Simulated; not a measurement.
Point defect: Mn on a B site in BN

The calculation used an electronic-structure code, DFT PBE, scalar-relativistic, plane waves, PAW. Settings: 420 eV cutoff, 3×3×3 k-mesh, Gaussian smearing of 0.01 eV, collinear spin.

Host crystal, relaxed:

```
CELL_PARAMETERS angstrom
2.51214 0.00000 0.00000
-1.25607 2.17558 0.00000
0.00000 0.00000 8.36122
ATOMIC_POSITIONS crystal
B 0.00000 0.00000 0.00000
B 0.33333 0.66667 0.50000
N 0.33333 0.66667 0.00000
N 0.66667 0.33333 0.50000
```

Supercell of 48 atoms, rows in host cell vectors: 0 0 1; 2 -2 0; 2 4 0. Atoms relax at the host's cell, keeping the symmetry that the supercell leaves at the site. The cell is small, so energies carry finite-size errors of tenths of an eV. The host's Kohn–Sham gap is 4.38 eV. Atoms are taken from and returned to the elements' standard states. Charged cells are corrected for image charges with the computed static dielectric tensor (mean 4.4) and aligned with the host's potential at far atoms (alignment terms reach 0.40 eV; the program doubts the alignment in some charges, where it is up to 0.40 eV). No band-filling term is added, and the Fermi level counts from the host's valence band top.

Defect: Mn on a B site at (0.000, 0.000, 0.000) of the host cell.

Task: What is the formation energy of the neutral defect?

Result: 7.37 eV.

Task: Does the neutral defect carry a moment, and how do its surroundings relax?

Result: It changes the cell's moment by 2.00 μB. The nearest neighbours before are 3 N at 1.45 Å; after relaxation the atoms near the site are 3 N at 1.69 Å; the largest move is 0.24 Å.

Task: Charges +1, 0, -1 were computed. Which is stable where in the gap?

Result: Among the charges computed the stable one is +1 at the valence band top, changing to 0 at 0.99 eV, changing to -1 at 3.82 eV. In charge -1 the cell has partly filled bands: a level of the defect may be part filled, the carrier may sit in the host's bands, or levels may cross between the k points, so transitions that involve it are doubtful. Other sites of the defect weren't tried. Levels between neighbouring charges: (+1/0) 0.99 eV, (0/-1) 3.82 eV.

Cost: 4 runs of about 76 core-minutes in all, on Arm Neoverse V1 (shared hosts).